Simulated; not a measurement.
# CdAg: states over the whole Brillouin zone

Is CdAg a metal, and what do its states look like over the zone? Levels and slopes are computed on a dense mesh; the geometry is as given.

Method: DFT PBE, scalar-relativistic, plane waves, PAW; levels and slopes on a dense k mesh at the converged density.

## 1. Starting point

It takes space group Pm-3m (No. 221, cubic). The conventional cell has a = 3.330 Å, b = 3.330 Å, c = 3.330 Å, α = 90.00°, β = 90.00°, γ = 90.00°. Around Cd (site symmetry m-3m) lie 8 Ag at 2.88 Å. Ag (site symmetry m-3m) is surrounded by 8 Cd at 2.88 Å.

As a file:

```xyz
2
Lattice="3.3300 0.0000 0.0000 0.0000 3.3300 0.0000 0.0000 0.0000 3.3300" Properties=species:S:1:pos:R:3 pbc="T T T"
Cd    1.6650    1.6650    1.6650
Ag    0.0000    0.0000    0.0000
```

The structure comes from the Crystallography Open Database and is not relaxed.

## 2. Self-consistency and the dense mesh

File input.yaml:

```yaml
crystal:
  lattice:
    - [3.33, 0.0, 0.0]
    - [0.0, 3.33, 0.0]
    - [0.0, 0.0, 3.33]
  atoms:
    - { symbol: Cd, position: [0.5, 0.5, 0.5] }
    - { symbol: Ag, position: [0.0, 0.0, 0.0] }
basis:
  ecutwfc: 420
kpoints:
  mp_grid: { grid: [12, 12, 12] }
hamiltonian:
  xc: pbe
scf:
  occupations: { method: gaussian, width: 0.05 }
output:
  forces: true
  eigenvalues: true
  eigenstates:
    nscf_kmesh: { grid: [34, 34, 34] }
    top_band: c6
    de_dk: true
    localisation: true
  stress: true
checkpoint:
  write: ck
  compress: false
  write_wavefunctions: false
  write_every: 100000
```

Command:

```sh
> dft run input.yaml --threads 1 --pin off --max-ram 3072MiB --backend cpu --events-out ev --progress --plain --runs-dir out
```

**Question.** What will these runs give? Wanted: bands with resolved sheets at the Fermi level; density of states at the Fermi level; intraband plasma frequencies, principal values in rising order.

As calculated:

```
                                                      quantity                    value
                 bands with resolved sheets at the Fermi level                        2
                          density of states at the Fermi level  0.51 states/eV per cell
intraband plasma frequencies, principal values in rising order      8.9, 8.9 and 8.9 eV
```

Two bands cross the Fermi level with sheets large enough to resolve; this is a three-dimensional metal. Band 20 adds most to the density of states (0.44 states/eV), with a mean Fermi speed of 15 × 10⁵ m/s. Necks and pockets thinner than about two mesh steps aren't resolved.

The run behind this (2 atoms in its input) needed 49 s of wall time on one thread of Arm Neoverse V1, with a peak memory of 0.71 GiB. The host was shared, and the program was a development build.
